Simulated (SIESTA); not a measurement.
Crystal: Mn3Si.

```xyz
4
Lattice="0.0000 2.8610 2.8610 2.8610 0.0000 2.8610 2.8610 2.8610 0.0000" Properties=species:S:1:pos:R:3 pbc="T T T"
Mn    4.2915    4.2915    4.2915
Mn    1.4305    1.4305    1.4305
Mn    2.8610    2.8610    2.8610
Si    0.0000    0.0000    0.0000
```

Alike in all runs: program SIESTA 5.4.2; functional PBE; potentials or basis PseudoDojo 0.4 standard (PBE files); basis DZP (energy shift 0.003 Ry; two zetas on semicore shells); grid cutoff 800 Ry; energy shift 0.003 Ry; k mesh 6 × 6 × 6; occupations fermi-dirac, width 0.05 eV.

Question: Only the start or the spin constraint differs. Which run ends lowest in energy?
A. collinear spin, ferromagnetic start of up to 4 μB; fixed moment 9
B. collinear spin, ferromagnetic start of up to 4 μB; fixed moment 0
C. collinear spin, ferromagnetic start of up to 4 μB; fixed moment 15
D. collinear spin, ferromagnetic start of up to 4 μB; fixed moment 12
E. collinear spin, ferromagnetic start of up to 4 μB; fixed moment 6
F. collinear spin, ferromagnetic start of up to 4 μB; fixed moment 3

Answer: F.

```csv
start,free energy over the lowest (meV/atom),net moment (μB),site or absolute moments (μB),gap
"collinear spin, ferromagnetic start of up to 4 μB; fixed moment 15",2679.8,15.00,"Mn +4.63, +4.88; Si +0.87",-
"collinear spin, ferromagnetic start of up to 4 μB; fixed moment 3",0.0,3.00,"Mn +0.47, +2.15; Si -0.09",-
"collinear spin, ferromagnetic start of up to 4 μB; fixed moment 9",370.0,9.00,"Mn +3.08, +3.12; Si -0.28",-
"collinear spin, ferromagnetic start of up to 4 μB; fixed moment 6",133.3,6.00,"Mn +2.18, +1.91; Si -0.26",-
"collinear spin, ferromagnetic start of up to 4 μB; fixed moment 0",110.3,0.00,-,-
"collinear spin, ferromagnetic start of up to 4 μB; fixed moment 12",1014.3,12.00,"Mn +3.86, +4.20; Si +0.08",-
```

All polarised runs hold their moment fixed, so the table maps the energy against it. A still lower state may exist.

Caveats: the basis of atomic orbitals isn't converged, which shifts pressures, moduli and gaps; the total moment is fixed, so each spin has its own Fermi level; the moment is held away from its start (some runs); the starting moments collapsed, and a magnetic state may lie lower (some runs).

Timing: 6 timed runs behind this (PBE single point; inputs of 4 atoms) took 2.4 to 4.5 min of wall time each (median 2.9 min), on one thread of Intel Xeon 6975P-C (Granite Rapids). Launch command of the longest: `siesta < Mn3Si.fdf > Mn3Si.out 2>&1`. The hosts were shared, so the times are rough.
